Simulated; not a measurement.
# CaMn2P2: varying the input, part 2 of 2

The task: vary one input for CaMn2P2 at random, run each variation, and where one fails, undo its changes one group at a time.

DFT PBE, scalar-relativistic, plane waves, PAW for the reference; the trials change it, as their inputs show. Earlier steps stand in the parts before.

These settings were drawn at random to show what each does; none of the numbers is a converged property of the crystal.

The input of step 2, to which the differences refer:

```yaml
crystal:
  lattice:
    - [3.7945547274, 0.0, 0.0]
    - [-1.8972773637, 3.28618079, 0.0]
    - [0.0, 0.0, 6.781744]
  atoms:
    - { symbol: Ca, position: [0.0, 0.0, 0.0] }
    - { symbol: Mn, position: [0.33333333, 0.66666667, 0.61665], spin: 4.0 }
    - { symbol: Mn, position: [0.66666667, 0.33333333, 0.38335], spin: 4.0 }
    - { symbol: P, position: [0.66666667, 0.33333333, 0.718005] }
    - { symbol: P, position: [0.33333333, 0.66666667, 0.281995] }
basis:
  ecutwfc: 420
kpoints:
  mp_grid: { grid: [6, 6, 2] }
hamiltonian:
  xc: pbe
scf:
  occupations: { method: gaussian, width: 0.1 }
  lower_state_search: "off"
output:
  forces: true
  stress: true
  eigenvalues: true
  populations: true
magnetization:
  spin_polarized: true
```

**6. Trial 3**

Contents of input.yaml:

```yaml
crystal:
  lattice:
    - [3.7945547274, 0.0, 0.0]
    - [-1.8972773637, 3.28618079, 0.0]
    - [0.0, 0.0, 6.781744]
  atoms:
    - { symbol: Ca, position: [0.0, 0.0, 0.0] }
    - { symbol: Mn, position: [0.3333333333, 0.6666666667, 0.61665], spin: 2.09 }
    - { symbol: Mn, position: [0.6666666667, 0.3333333333, 0.38335], spin: 2.09 }
    - { symbol: P, position: [0.6666666667, 0.3333333333, 0.718005] }
    - { symbol: P, position: [0.3333333333, 0.6666666667, 0.281995] }
basis:
  ecutwfc: 490
kpoints:
  mp_grid: { grid: [6, 6, 2] }
hamiltonian:
  xc: pbe
scf:
  occupations: { method: gaussian, width: 0.1 }
  lower_state_search: "off"
output:
  forces: true
  stress: true
  eigenvalues: true
  populations: true
magnetization:
  spin_polarized: true
```

Run with:

```
> dft run input.yaml --threads 1 --pin off --max-ram 1331MiB --backend cpu --events-out ev --progress --plain --runs-dir out
```

Output, shortened:

```text
[...]
SCF converged after 13 iterations
Magnetization: 3.9647 μB (26.9824 up, 23.0176 down)
Absolute magnetization: 4.4920 μB (∫|ρ↑−ρ↓|, with the PAW one-centre terms)
Spin contamination: 0.1378 ħ² per cell (⟨S²⟩ above its minimum at these occupations)
Per-site moments (μB) at R_I (Å): [(-0.0011017058239330753, 1.1995802667296849), (1.9035900615475565, 0.936187122057), (1.9035900615475567, 0.9361871220569997), (-0.07848209158455237, 0.9361871220569997), (-0.0784820915845529, 0.936187122057)]
Free energy (F): -11129.385644 eV
[...]
E sigma→0 (E₀):  -11129.377153 eV
Entropy (-TS):   -0.016983 eV (-3.397 meV/atom)
Fermi energy:    11.046719 eV
[...]
--- Forces (eV/Å), atoms counted from 1 ---
  atom   1  Ca     0.00000000     0.00000000     0.00000000
  atom   2  Mn    -0.00000000     0.00000000    -0.06598627
  atom   3  Mn     0.00000000    -0.00000000     0.06598627
  atom   4  P     -0.00000000    -0.00000000     0.01894489
  atom   5  P     -0.00000000     0.00000000    -0.01894489
[...]
--- Stress (GPa, compression-positive) ---
       -0.334753      -0.000000      -0.000000
       -0.000000      -0.334753       0.000000
        0.000000       0.000000      -0.065333
  P = ⅓ Tr σ = -0.2449 GPa (-2.449 kbar)
--- Band table (eV; the first three rows and the last of 28) ---
[...]
--- Löwdin populations: 5 sites ---
  site symbol       q [e]    m [muB]
     0     Ca      8.4456    -0.0008
     1     Mn     14.5948     2.1343
     2     Mn     14.5948     2.1343
     3      P      5.6904    -0.1447
     4      P      5.6904    -0.1447
  spilling = 0.019680 (of n_electrons = 50.000000)
```

It took 18 s on 1 thread of an x86-64 CPU, shared host; peak memory 0.44 GiB.

The run converges in 13 SCF iterations on 14 irreducible k-points: energy 0.57 meV per atom below the reference, pressure -0.24 GPa, largest force 0.066 eV/Å, no gap on the mesh, cell moment 3.96 μB.

**7. Trial 4**

Contents of input.yaml:

```yaml
crystal:
  lattice:
    - [3.7945547274, 0.0, 0.0]
    - [-1.8972773637, 3.28618079, 0.0]
    - [0.0, 0.0, 6.781744]
  atoms:
    - { symbol: Ca, position: [0.0, 0.0, 0.0] }
    - { symbol: Mn, position: [0.3333333333, 0.6666666667, 0.61665] }
    - { symbol: Mn, position: [0.6666666667, 0.3333333333, 0.38335] }
    - { symbol: P, position: [0.6666666667, 0.3333333333, 0.718005] }
    - { symbol: P, position: [0.3333333333, 0.6666666667, 0.281995] }
basis:
  ecutwfc: 420
kpoints:
  mp_grid: { kspacing: 0.95 }
hamiltonian:
  xc: pbe
scf:
  occupations: { method: methfessel_paxton, width: 0.27 }
  max_iter: 30
  convergence: { dr2_threshold: "1e-9 eV" }
output:
  forces: true
  stress: true
  eigenvalues: true
magnetization:
  spin_polarized: true
  initial_magnetization: 4.0
```

Run with:

```
> dft run input.yaml --threads 1 --pin off --max-ram 1331MiB --backend cpu --events-out ev --progress --plain --runs-dir out
```

Output:

```text
Warning: output.stress: scf.convergence.dr2_threshold = 1e-9 eV is looser than the 5e-10 eV advised for a printed stress (1e-10 eV for each atom of the cell: 5). What an SCF threshold leaves in a stress goes as its square root, and in the free energy as the threshold itself, and one threshold admits the most on a small cell: of the crystals measured, under no hybrid functional and no lock of the moments, on runs that ended without the residual-converged pass, on stresses that held no estimate of that error, the worst erred by over 100 MPa in a component at 1e-7 eV an atom and by under 5 at 1e-10. Set scf.convergence.dr2_threshold to 5e-10 eV or tighter. The threshold is an SCF's pass mark: one that does not reach it within its budget of iterations ends unconverged, or closes short of it on a stop that the run arms, and scf.convergence.dr2_threshold's page says what that costs each kind of run
Warning: RAYON_NUM_THREADS=1 ignored (pool sized by the plan → 1); use --threads N
Engine: dft, x86_64-unknown-linux-gnu
Pseudopotentials: kind: paw
Pseudopotential: Ca, paw, valence charge 10, recommended cutoff 420 eV (normal), Ca.paw
Pseudopotential: Mn, paw, valence charge 15, recommended cutoff 420 eV (normal), Mn.paw
Pseudopotential: P, paw, valence charge 5, recommended cutoff 420 eV (normal), P.paw
Functional definition: PBE
  parameter kappa = 0.804
  parameter beta = 0.06672455060314922
  exchange = pbe_x(kappa = kappa, mu = beta*pi^2/3)
  correlation = pbe_c(beta = beta)
Crystal: 5 atoms, lattice volume = 84.566 Å³
Basis set: ecut = 420 eV, 1643 PW (Γ), exchange–correlation on 54×54×96 points (8 copies of the dense FFT grid, shifted against one another)
Bands: 33, of which v1, the nominal top of the filled ones, is band 25 counted from 1 (24 counted from 0)
Symmetry: 12 space group operations
Space group: P-3m1 (ITA 164), of the structure as read, at distance tolerance 4.4e-5 Å
Magnetic group: BNS 164.85 (UNI 1315), of the structure as read, at distance tolerance 4.4e-5 Å
k-points: 3 of 9
Non-local potential: Ca, projectors of the file, l = 0: 3, l = 1: 2, l = 2: 2
Non-local potential: Mn, projectors of the file, l = 0: 3, l = 1: 2, l = 2: 3, l = 3: 1
Non-local potential: P, projectors of the file, l = 0: 2, l = 1: 2, l = 2: 2
PAW form: soft (Blöchl's): semilocal exchange-correlation on the pseudo side does not see the compensation charge
PAW one-centre angular grid: Ca, 110 points (default); XC on 64 Gauss nodes
PAW one-centre angular grid: Mn, 590 points (default); XC on 64 Gauss nodes
PAW one-centre angular grid: P, 110 points (default); XC on 64 Gauss nodes
Initial density: superposition of atomic densities (chi_scale 0.1, normalization cell, long waves kept (reshape's long-wave potential 0.13 eV rms))
Starting moments: Σ|m| = 4 μB on 5 of 5 sites
Initial wavefunctions: pseudopotential atomic-orbital guess
Functional: x = pbe(κ = 0.804, μ = 0.2195149727645171), c = pbe(β = 0.06672455060314922)
SCF iter   1: F=—  HF=-11129.546960 eV  |F-HF|=—  |Δ(HF+E_count)|=         —  Δρ=4.18e-2 (↑2.70e-2 ↓4.18e-2)  dr2=2.95e0  dr2_m=4.57e-1  M=2.270 μB ∫|m|=2.271 μB  β_m=0.30  ethr=3.10e-3  ⟨swp⟩=8.3  Hψ=924  notcnv=0
preconditioner: auto → Kerker (q_TF=auto, 2.500 Å⁻¹)  [metal: Δε(μ)=0.067 eV  Ē_g=5.627 eV  σ=0.270 eV  W_gap=0.20  n_scr=22 (ndim 8)  ℏωp=20.6 eV  f_vac=0.000  D(μ)=5.42/eV (n_scr^D=54)]
spin=Collinear: Kerker preconditioning applied to the charge; magnetization (m = ρ↑ − ρ↓) channel mixes plain (no charge-response kernel on spin).
SCF iter   2: F=—  HF=-11129.324141 eV  |F-HF|=—  |Δ(HF+E_count)|=   2.23e-1  S|Δr|=    0.00e0  Δρ=2.79e-2 (↑2.37e-2 ↓2.79e-2)  dr2=1.36e0  dr2_m=3.09e-1  M=2.283 μB ∫|m|=2.289 μB  β_m=0.30  ethr=3.10e-3  ⟨swp⟩=2.0  Hψ=280  notcnv=0  defer=4
SCF iter   3: F=—  HF=-11129.126867 eV  |F-HF|=—  |Δ(HF+E_count)|=   1.97e-1  S|Δr|=    0.00e0  Δρ=2.39e-2 (↑1.43e-2 ↓2.39e-2)  dr2=5.51e-1  dr2_m=2.27e-1  M=2.348 μB ∫|m|=2.366 μB  β_m=0.30  ethr=2.71e-3  ⟨swp⟩=2.8  Hψ=306  notcnv=0  defer=4
SCF iter   4: F=—  HF=-11129.110876 eV  |F-HF|=—  |Δ(HF+E_count)|=   1.60e-2  S|Δr|=    0.00e0  Δρ=1.66e-2 (↑1.66e-2 ↓1.62e-2)  dr2=1.16e-1  dr2_m=1.75e-1  M=2.349 μB ∫|m|=2.425 μB  β_m=0.30  ethr=1.10e-3  ⟨swp⟩=2.2  Hψ=279  notcnv=0  defer=5
SCF iter   5: F=—  HF=-11129.127921 eV  |F-HF|=—  |Δ(HF+E_count)|=   1.70e-2  S|Δr|=    0.00e0  Δρ=1.31e-2 (↑1.31e-2 ↓1.27e-2)  dr2=2.09e-2  dr2_m=1.22e-1  M=2.385 μB ∫|m|=2.515 μB  β_m=0.30  ethr=2.32e-4  ⟨swp⟩=2.3  Hψ=303  notcnv=0  defer=5
SCF iter   6: F=—  HF=-11129.154917 eV  |F-HF|=—  |Δ(HF+E_count)|=   2.70e-2  S|Δr|=    0.00e0  Δρ=1.24e-2 (↑1.18e-2 ↓1.24e-2)  dr2=1.10e-2  dr2_m=1.12e-1  M=2.475 μB ∫|m|=2.652 μB  β_m=0.30  ethr=4.18e-5  ⟨swp⟩=2.7  Hψ=322  notcnv=0  defer=5
SCF iter   7: F=—  HF=-11129.177248 eV  |F-HF|=—  |Δ(HF+E_count)|=   2.23e-2  S|Δr|=    0.00e0  Δρ=1.21e-2 (↑1.14e-2 ↓1.21e-2)  dr2=2.36e-3  dr2_m=1.06e-1  M=2.567 μB ∫|m|=2.784 μB  β_m=0.30  ethr=2.19e-5  ⟨swp⟩=2.0  Hψ=286  notcnv=0  defer=5
SCF iter   8: F=—  HF=-11129.196102 eV  |F-HF|=—  |Δ(HF+E_count)|=   1.89e-2  S|Δr|=    0.00e0  Δρ=1.19e-2 (↑1.18e-2 ↓1.19e-2)  dr2=1.03e-3  dr2_m=1.08e-1  M=2.672 μB ∫|m|=2.922 μB  β_m=0.30  ethr=4.73e-6  ⟨swp⟩=2.0  Hψ=292  notcnv=0  defer=5
SCF iter   9: F=—  HF=-11129.212584 eV  |F-HF|=—  |Δ(HF+E_count)|=   1.65e-2  S|Δr|=    0.00e0  Δρ=1.23e-2 (↑1.21e-2 ↓1.23e-2)  dr2=8.09e-4  dr2_m=1.15e-1  M=2.799 μB ∫|m|=3.071 μB  β_m=0.30  ethr=2.06e-6  ⟨swp⟩=2.2  Hψ=337  notcnv=0  defer=5
SCF iter  10: F=—  HF=-11129.229129 eV  |F-HF|=—  |Δ(HF+E_count)|=   1.65e-2  S|Δr|=    0.00e0  Δρ=1.35e-2 (↑1.25e-2 ↓1.35e-2)  dr2=4.81e-3  dr2_m=1.30e-1  M=2.951 μB ∫|m|=3.238 μB  β_m=0.30  ethr=1.62e-6  ⟨swp⟩=2.0  Hψ=304  notcnv=0  defer=5
[... 7 lines left out ...]
spin-set hold released at iteration 16 (site moments' squared step at or under half its running peak, from the soft ceiling on): the magnetisation degrees of freedom join the quasi-Newton model from the next iteration; the mixer history was flushed
[... 2 lines left out ...]
SCF iter  19: F=—  HF=-11129.388787 eV  |F-HF|=—  |Δ(HF+E_count)|=   1.46e-2  S|Δr|=    0.00e0  Δρ=1.72e-3 (↑1.31e-3 ↓1.72e-3)  dr2=2.96e-3  dr2_m=8.72e-4  M=4.013 μB ∫|m|=4.523 μB  β_m=0.78  ethr=1.62e-6  ⟨swp⟩=3.2  Hψ=443  notcnv=0  defer=7
SCF iter  20: F=—  HF=-11129.388887 eV  |F-HF|=—  |Δ(HF+E_count)|=   1.00e-4  S|Δr|=    0.00e0  Δρ=8.56e-4 (↑8.56e-4 ↓5.40e-4)  dr2=7.67e-4  dr2_m=2.34e-4  M=4.019 μB ∫|m|=4.538 μB  β_m=0.89  ethr=1.62e-6  ⟨swp⟩=2.2  Hψ=330  notcnv=0  defer=7
SCF iter  21: F=—  HF=-11129.389018 eV  |F-HF|=—  |Δ(HF+E_count)|=   1.31e-4  S|Δr|=    0.00e0  Δρ=5.11e-4 (↑3.06e-4 ↓5.11e-4)  dr2=9.56e-5  dr2_m=1.03e-4  M=4.031 μB ∫|m|=4.549 μB  β_m=0.95  ethr=1.53e-6  ⟨swp⟩=2.0  Hψ=228  notcnv=0  defer=7
SCF iter  22: F=—  HF=-11129.389085 eV  |F-HF|=—  |Δ(HF+E_count)|=   6.70e-5  S|Δr|=    0.00e0  Δρ=1.53e-4 (↑9.68e-5 ↓1.53e-4)  dr2=4.44e-5  dr2_m=3.46e-6  M=4.047 μB ∫|m|=4.569 μB  β_m=0.97  ethr=1.91e-7  ⟨swp⟩=2.3  Hψ=358  notcnv=0  defer=7
SCF iter  23: F=—  HF=-11129.389097 eV  |F-HF|=—  |Δ(HF+E_count)|=   1.17e-5  S|Δr|=    0.00e0  Δρ=5.01e-5 (↑2.84e-5 ↓5.01e-5)  dr2=5.95e-6  dr2_m=1.55e-7  M=4.054 μB ∫|m|=4.575 μB  β_m=0.99  ethr=8.88e-8  ⟨swp⟩=2.0  Hψ=253  notcnv=0  defer=7
SCF iter  24: F=—  HF=-11129.389088 eV  |F-HF|=—  |Δ(HF+E_count)|=   9.06e-6  S|Δr|=    0.00e0  Δρ=1.13e-5 (↑1.13e-5 ↓1.12e-5)  dr2=5.98e-7  dr2_m=2.80e-9  M=4.053 μB ∫|m|=4.574 μB  β_m=0.98  ethr=1.19e-8  ⟨swp⟩=1.7  Hψ=232  notcnv=0  defer=7
SCF iter  25: F=—  HF=-11129.389089 eV  |F-HF|=—  |Δ(HF+E_count)|=   1.08e-6  S|Δr|=    0.00e0  Δρ=1.62e-6 (↑1.23e-6 ↓1.62e-6)  dr2=1.30e-8  dr2_m=4.44e-10  M=4.053 μB ∫|m|=4.574 μB  β_m=0.99  ethr=1.20e-9  ⟨swp⟩=2.0  Hψ=239  notcnv=0  defer=7
SCF iter  26: F=—  HF=-11129.389089 eV  |F-HF|=—  |Δ(HF+E_count)|=  1.18e-10  S|Δr|=    0.00e0  Δρ=1.61e-6 (↑1.61e-6 ↓8.30e-7)  dr2=7.03e-9  dr2_m=1.60e-10  M=4.053 μB ∫|m|=4.574 μB  β_m=0.94  ethr=2.60e-11  ⟨swp⟩=2.0  Hψ=280  notcnv=0  defer=7
SCF iter  27: F=—  HF=-11129.389089 eV  |F-HF|=—  |Δ(HF+E_count)|=  4.11e-10  S|Δr|=    0.00e0  Δρ=7.02e-7 (↑7.02e-7 ↓4.43e-7)  dr2=1.41e-9  dr2_m=2.16e-11  M=4.053 μB ∫|m|=4.574 μB  β_m=0.97  ethr=1.41e-11  ⟨swp⟩=1.2  Hψ=198  notcnv=0  defer=7
SCF iter  28: F=-11129.389089 eV  HF=-11129.389089 eV  |F-HF|=2.18e-11  |Δ(HF+E_count)|=  9.09e-11  S|Δr|=    0.00e0  Δρ=1.39e-7 (↑1.39e-7 ↓8.17e-8)  dr2=3.51e-11  dr2_m=2.46e-12  M=4.053 μB ∫|m|=4.574 μB  ethr=2.00e-12  ⟨swp⟩=8.8  Hψ=805  notcnv=0
SCF 1 converged in 28 iterations: F = -11129.389089 eV  dr2 = 3.51e-11
this state was not tested for a lower state beside it, because cold or Methfessel-Paxton smearing, or corrected tetrahedra, fill the levels in a way that the test cannot read (fill_not_monotonic; see scf.lower_state_search)
SCF converged after 28 iterations
Magnetization: 4.0529 μB (27.0264 up, 22.9736 down)
Absolute magnetization: 4.5766 μB (∫|ρ↑−ρ↓|, with the PAW one-centre terms)
Spin contamination: 0.1465 ħ² per cell (⟨S²⟩ above its minimum at these occupations)
Per-site moments (μB) at R_I (Å): [(0.02015609096891296, 1.1995802667296849), (1.9162300115988684, 0.936187122057), (1.916230011598868, 0.9361871220569997), (-0.07670070568842995, 0.9361871220569997), (-0.07670070568842956, 0.936187122057)]
Free energy (F): -11129.389089 eV
Harris-Foulkes:  -11129.389089 eV  (|F-HF|=2.18e-11)
Internal energy: -11129.354680 eV  (E = F + TS)
E sigma→0 (E₀):  -11129.380486 eV
Entropy (-TS):   -0.034409 eV (-6.882 meV/atom)
Fermi energy:    11.037771 eV
--- Per-component energies (eV) ---
  E_band       = -646.922618
  E_kinetic    = 1038.739500
  E_local      = -6185.152293  (includes V_loc(G=0)·N_el)
  E_nonlocal   = 614.154578
  E_hartree    = 2576.611028
  E_xc         = -491.685345
  E_vxc        = -589.265074  (∫ρ·V_xc dr)
  E_paw        = -4597.986153  (= ΣΔE_a)
  E_vpaw       = -678.621898  (= ΣTr[D̂ρ^β])
  E_aug_tail   = -0.000020  (compensation charges beyond the density's cutoff)
  E_ewald      = -4084.035975
  E_smearing   = -0.034409  (= −TS)
  E_closure    = 0.000000  (closes the sum)
  Σ components = -11129.389089   (vs F -11129.389089, Δ=0.00e0)
--- Forces (eV/Å), atoms counted from 1 ---
  atom   1  Ca    -0.00000000    -0.00000000     0.00000000
  atom   2  Mn    -0.00000000     0.00000000    -0.30054620
  atom   3  Mn     0.00000000    -0.00000000     0.30054620
  atom   4  P      0.00000000    -0.00000000     0.27907909
  atom   5  P     -0.00000000     0.00000000    -0.27907909
  max |Σ_I F_I| component: 5.55e-17 eV/Å
--- Stress (GPa, compression-positive) ---
        0.133546      -0.000000       0.000000
       -0.000000       0.133546       0.000000
        0.000000       0.000000       0.070971
  P = ⅓ Tr σ = 0.1127 GPa (1.127 kbar)
--- Band table (eV; the first three rows and the last of 6) ---
  k-point 0 ↑: bands = ["-69.0539", "-69.0272", "-37.9258", "-37.9258", "-37.8574", "-37.8574", "-37.6760", "-37.6061", "-29.3431", "-10.4574", "-10.3292", "-10.3292", "-1.0189", "0.3372", "5.8261", "6.9820", "6.9820", "7.1051", "7.3054", "7.3054", "9.1025", "9.1025", "9.8006", "10.2757", "10.2757", "12.4494", "12.4494", "13.0783", "13.4566", "13.7921", "13.7921", "14.7373", "14.7373"]
  k-point 1 ↑: bands = ["-69.0482", "-69.0327", "-37.9331", "-37.9252", "-37.8791", "-37.8522", "-37.6533", "-37.6150", "-29.3311", "-10.4722", "-10.4217", "-10.3605", "-0.0659", "0.6834", "5.9868", "6.2140", "6.8842", "7.3909", "7.5611", "7.8785", "8.8558", "8.9991", "9.3551", "9.6387", "9.9105", "10.4246", "10.9944", "11.1635", "11.7468", "12.6272", "14.2336", "15.0715", "15.8793"]
  k-point 2 ↑: bands = ["-69.0404", "-69.0404", "-37.9416", "-37.9051", "-37.9051", "-37.8486", "-37.6310", "-37.6310", "-29.3251", "-10.4593", "-10.4593", "-10.4043", "0.7094", "0.7094", "6.2928", "6.2928", "6.6017", "7.0991", "7.7457", "7.7457", "8.4008", "8.6563", "9.4859", "9.4859", "9.5377", "10.1698", "10.1698", "10.8974", "10.8974", "12.4628", "15.5370", "15.5370", "15.6831"]
  k-point 2 ↓: bands = ["-66.8335", "-66.8335", "-35.7079", "-35.7079", "-35.7015", "-35.5985", "-35.5976", "-35.5976", "-29.3098", "-10.4306", "-10.4306", "-10.4105", "0.6925", "0.6925", "6.5642", "6.5642", "6.6802", "7.4567", "8.1695", "8.1695", "9.6539", "10.2296", "10.9827", "10.9827", "11.4400", "11.8625", "11.8625", "12.4006", "12.4006", "13.8433", "15.8834", "15.8834", "15.9537"]
```

Run time: 9.9 s. Hardware: 1 thread of an x86-64 CPU, shared host; peak memory 0.35 GiB.

The run converges in 28 SCF iterations on 3 irreducible k-points: energy 1.24 meV per atom below the reference, pressure 0.11 GPa, largest force 0.301 eV/Å, no gap on the mesh, cell moment 4.05 μB. It warns that the state wasn't tested for a lower one; that the typed SCF threshold is loose for the stress.

**8. Results**

This closing draws on all 2 parts.

| trial | keys drawn | first outcome | set back | last run, energy against the reference (per atom) | its CPU time |
| --- | --- | --- | --- | --- | --- |
| 1 | the SCF limits, the k-points | converged | none | 23.9 meV | 7 s |
| 2 | the k-points, the density cutoff, the functional | refused | the density cutoff | n/a | 7.4 s |
| 3 | the wavefunction cutoff | converged | none | -0.57 meV | 18 s |
| 4 | the SCF limits, the k-points, the occupations, the spin settings | converged | none | -1.24 meV | 9.7 s |

Of the 4 drawn inputs in this table 3 converged at once. Energies (at zero smearing) are compared only where functional, U, dispersion, potentials, charge, fields and number of atoms are the reference's. Settings here are deliberately varied, not converged.
